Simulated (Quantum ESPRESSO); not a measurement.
Wanted: the native input for a Quantum ESPRESSO 7.5 run.

```
Task                : single point
Functional          : PBE
Potentials or basis : SSSP 1.3 efficiency PBE
Cutoff              : 748 eV
Density cutoff      : 5987 eV
k mesh              : 9 × 9 × 9
Occupations         : fermi-dirac, width 0.05 eV
Spin                : no spin polarisation
Mixing beta         : 0.5
Most SCF iterations : 120
SCF threshold       : 6e-10 Ry
```

TaSe2:

```
CELL_PARAMETERS angstrom
1.73590 1.00222 6.73927
-1.73590 1.00222 6.73927
0.00000 -2.00445 6.73927
ATOMIC_POSITIONS crystal
Ta 0.00905 0.01219 0.98234
Se 0.57635 0.59049 0.58871
Se 0.75619 0.75336 0.73490
```

The cell comes from a database or a generator and needn't be the stable form of this composition.

The cell isn't the ideal one: atoms moved at random, drawn with an rms of 0.05 Å.

One way to write it, as run:

pw.in

```
&CONTROL
  calculation = 'scf'
  prefix = 'pwscf'
  outdir = './tmp'
  pseudo_dir = './pseudo'
  tprnfor = .true.
  tstress = .true.
  disk_io = 'nowf'
/
&SYSTEM
  ibrav = 0
  nat = 3
  ntyp = 2
  ecutwfc = 55
  ecutrho = 440
  nbnd = 19
  occupations = 'smearing'
  smearing = 'fd'
  degauss = 0.00367493
/
&ELECTRONS
  conv_thr = 6d-10
  electron_maxstep = 120
  mixing_beta = 0.5
/
ATOMIC_SPECIES
Ta   180.9479 Ta_pbe_v1.uspp.F.UPF
Se    78.9710 Se_pbe_v1.uspp.F.UPF
CELL_PARAMETERS angstrom
   1.7359040624    1.0022246777    6.7392678700
  -1.7359040624    1.0022246777    6.7392678700
   0.0000000000   -2.0044493554    6.7392678700
ATOMIC_POSITIONS crystal
Ta     1.0090540000    1.0121880000    0.9823390000
Se     0.5763490000    0.5904940000    0.5887060000
Se     0.7561910000    0.7533650000    0.7349040000
K_POINTS automatic
9 9 9 0 0 0
```

Potentials or basis: SSSP 1.3 efficiency PBE.

Run with:

```sh
$ OMP_NUM_THREADS=1 mpirun -n 2 pw.x -nk 2 -in pw.in > pw.out
```

Results of the run:

```yaml
Pressure: 2.1 GPa
Largest_force: 0.693 eV/Å
Band_gap_on_the_k_mesh: none (metal or under the smearing width)
```

Run time: 9.2 min on 2 MPI ranks on Arm Neoverse V1 (shared host), peak memory 0.98 GiB a rank.
